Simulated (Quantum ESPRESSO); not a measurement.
Crystal: MnSe.

```
Se Mn
1.0
     0.00000    2.73429    2.73429
     2.73429    0.00000    2.73429
     2.73429    2.73429    0.00000
Se Mn
1 1
Direct
  0.50000 0.50000 0.50000
  0.00000 0.00000 0.00000
```

The cell is a database's computed one.

Base run:

* Program: Quantum ESPRESSO 7.5
* Functional: LDA
* Potentials or basis: PseudoDojo 0.4.1 SR LDA standard
* Cutoff: 1306 eV
* Density cutoff: 5225 eV
* k mesh: 8 × 8 × 8
* Occupations: fermi-dirac, width 0.05 eV
* Spin: collinear spin, ferromagnetic start
* Starting moments: [0.0, 4.0] μB

Its results: band gap on the k mesh none (metal or under the smearing width); pressure -9.0 GPa; net moment 4.66 μB per cell; site moments Se +0.12; Mn +4.21 μB.

The run is repeated on the same cell with these changes: functional from LDA to PBE; potentials or basis from PseudoDojo 0.4.1 SR LDA standard to PseudoDojo 0.4.1 SR PBE standard. What comes out?

Band gap on the k mesh none (metal or under the smearing width); pressure -1.9 GPa; net moment 4.76 μB per cell; site moments Se +0.11; Mn +4.32 μB.

Caveats: a cell with one magnetic atom can't hold antiferromagnetic order, which such compounds often take; semilocal functionals often make such compounds metallic where correlation or magnetic order opens a gap, which also shifts bond lengths.

Wall time of the runs with 2 atoms in the input: PBE band structure, 4.2 min; LDA band structure, 4.2 min. They ran on one thread of Arm Neoverse V1. Each time covers all that its run computed. The hosts were shared with other jobs, which can slow a run.
